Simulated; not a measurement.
LaN: the effect of Hubbard term

LaN:

```xyz
4
Lattice="4.4585 0.0000 0.0000 0.0000 4.4585 0.0000 0.0000 0.0000 3.7561" Properties=species:S:1:pos:R:3 pbc="T T T"
La    0.0000    2.2292    2.7739
La    2.2292    0.0000    0.9822
N     0.0000    0.0000    0.0000
N     2.2292    2.2292    0.0000
```

The cell comes from a database or a generator and needn't be the stable form of this composition.

Alike in all runs:

| Item | Value |
| --- | --- |
| Program | unnamed code |
| Task | density of states |
| Functional | PBEsol |
| Potentials or basis | all-electron LAPW, scalar-relativistic |
| Cutoff | 232 eV (chosen from the basis error) |
| Basis error allowed | 0.002 eV/atom |
| k mesh | 6 × 6 × 7 |
| Occupations | fermi-dirac, width 0.05 eV |
| Spin | no spin polarisation |

```csv
Hubbard term,gap on the mesh (eV),pressure (GPa)
none,?,?
La f U = 2 eV,1.49,-3.0
La f U = 4 eV,1.39,-1.8
La f U = 6 eV,1.31,-0.8
La f U = 8 eV,1.25,0.2
```

Task: What does the run with Hubbard term none give?

Result: gap on the mesh 1.63 eV; pressure -4.1 GPa.

Worked out: A parabola through the other rows of the gap on the mesh, of slope -0.065 eV per eV there, extrapolates to 1.61 eV, against the run's 1.63. A straight line through the other rows of the pressure, of slope 0.53 GPa per eV, extrapolates to -4.0 GPa, against the run's -4.1.

Caveats: spin-orbit coupling is left out, which moves the levels of the heavy elements; an odd mesh through Γ misses points on the zone boundary, where band edges often lie; the density of states is complete only up to the lowest level of the last band computed; U is the effective U less J, on atomic orbitals that reach past the spheres (some runs).

Timing: 5 timed runs behind this (inputs of 4 atoms) took 11 to 15 s of wall time each (median 14 s), on 4 threads of Intel Xeon Platinum 8259CL (Skylake/Cascade Lake). Launch command: `dft run input.yaml --threads 4 --pin off --max-ram 12288MiB --backend cpu --events-out ev --progress --plain --runs-dir out`. The hosts were shared, and the program was a development build.
